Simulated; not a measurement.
## Density of states of Ga₂Au

```cif
data_structure
_symmetry_space_group_name_H-M 'Fm-3m'
_symmetry_Int_Tables_number 225
_cell_length_a 6.0630
_cell_length_b 6.0630
_cell_length_c 6.0630
_cell_angle_alpha 90.000
_cell_angle_beta 90.000
_cell_angle_gamma 90.000
_cell_volume 222.88
loop_
_atom_site_label
_atom_site_type_symbol
_atom_site_symmetry_multiplicity
_atom_site_Wyckoff_symbol
_atom_site_fract_x
_atom_site_fract_y
_atom_site_fract_z
_atom_site_occupancy
Ga1 Ga 8 c 0.25000 0.75000 0.75000 1
Au1 Au 4 a 0.00000 0.00000 0.00000 1
```

The runs use the primitive cell with vectors (0.000, 3.031, 3.031), (3.031, 0.000, 3.031), (3.031, 3.031, 0.000) Å, to which the k mesh refers.

The structure is cubic, space group Fm-3m (No. 225). Conventional cell: a = 6.063 Å, b = 6.063 Å, c = 6.063 Å, α = 90.00°, β = 90.00°, γ = 90.00°. Ga (site symmetry -43m) is surrounded by 4 Au at 2.63 Å. Around Au (site symmetry m-3m) lie 8 Ga at 2.63 Å.

The cell comes from COD entry 9009000, which wasn't checked; take it as a given geometry.

Spin–orbit coupling is left out, though it moves levels of the heavy atoms by tenths of an eV or more.

The calculation used DFT, PBE, all-electron LAPW, scalar-relativistic.

Sampling and basis: a Γ-centred 9×9×9 k mesh, Fermi–Dirac smearing of 0.08 eV, basis error target 0.5 meV/atom, no spin polarisation.

States per eV and cell, averaged over 0.4 eV, from -11.0 to 5.2 eV, with energies (bin centres) from the Fermi level; empty bins are left out. The partial columns, the largest 5 alone, are projections on Löwdin-orthogonalised atomic shells (those that the program's projection atoms carry: the occupied ones and, for some elements, an empty d or f shell; other empty shells have no column), summed over atoms of an element. Weights on diffuse s and p shells depend on that basis and aren't pure angular character.

```csv
E (eV),total,Au 5d,Ga 4p,Ga 4s,Au 6s,Ga 3d
-10.9,0.14,0.00,0.02,0.07,0.05,0.00
-10.5,0.28,0.00,0.07,0.12,0.08,0.00
-10.1,0.38,0.00,0.11,0.16,0.09,0.00
-9.7,0.48,0.01,0.15,0.20,0.10,0.00
-9.3,0.63,0.04,0.20,0.26,0.12,0.00
-8.9,0.89,0.11,0.27,0.35,0.14,0.00
-8.5,0.83,0.13,0.23,0.34,0.11,0.00
-8.1,0.75,0.16,0.17,0.32,0.08,0.00
-7.7,0.64,0.21,0.10,0.28,0.04,0.00
-7.3,3.99,1.82,0.56,1.57,0.00,0.02
-6.9,0.85,0.58,0.12,0.15,0.00,0.00
-6.5,0.61,0.38,0.16,0.04,0.03,0.00
-6.1,6.39,5.21,1.03,0.06,0.04,0.03
-5.7,3.32,2.88,0.35,0.02,0.05,0.02
-5.3,9.37,8.58,0.46,0.07,0.19,0.05
-4.9,1.10,0.74,0.19,0.06,0.10,0.01
-4.5,1.59,0.79,0.41,0.22,0.15,0.01
-4.1,0.74,0.26,0.25,0.12,0.09,0.00
-3.7,0.75,0.23,0.28,0.15,0.07,0.00
-3.3,0.99,0.29,0.39,0.22,0.07,0.00
-2.9,0.91,0.23,0.39,0.21,0.05,0.00
-2.5,0.84,0.18,0.39,0.20,0.05,0.00
-2.1,1.05,0.18,0.61,0.19,0.04,0.00
-1.7,1.24,0.18,0.78,0.20,0.04,0.00
-1.3,1.18,0.15,0.74,0.21,0.03,0.00
-0.9,1.15,0.13,0.69,0.25,0.03,0.00
-0.5,0.97,0.08,0.63,0.18,0.02,0.00
-0.1,0.86,0.07,0.60,0.12,0.02,0.00
0.3,0.92,0.08,0.60,0.17,0.02,0.00
0.7,0.86,0.08,0.52,0.19,0.01,0.00
1.1,0.78,0.08,0.44,0.21,0.01,0.00
1.5,0.92,0.09,0.49,0.27,0.01,0.00
1.9,1.51,0.11,0.78,0.50,0.04,0.00
2.3,1.58,0.10,0.83,0.52,0.03,0.00
2.7,0.49,0.03,0.28,0.13,0.01,0.00
3.1,0.44,0.02,0.20,0.13,0.05,0.00
3.5,1.11,0.05,0.54,0.27,0.15,0.00
3.9,1.58,0.07,0.85,0.26,0.21,0.00
4.3,2.01,0.11,1.27,0.20,0.20,0.00
4.7,1.45,0.06,0.93,0.10,0.17,0.00
5.1,1.27,0.05,0.92,0.06,0.11,0.00
```

(1) Where is the centre of the filled Au 5d states between -14 eV and the top of the filled states?

Results:

(1) -5.54 eV from the Fermi level.

Time and hardware: the run behind this (3 atoms in its input) needed 57 s of wall time on one thread (processor not recorded). The program was a development build.
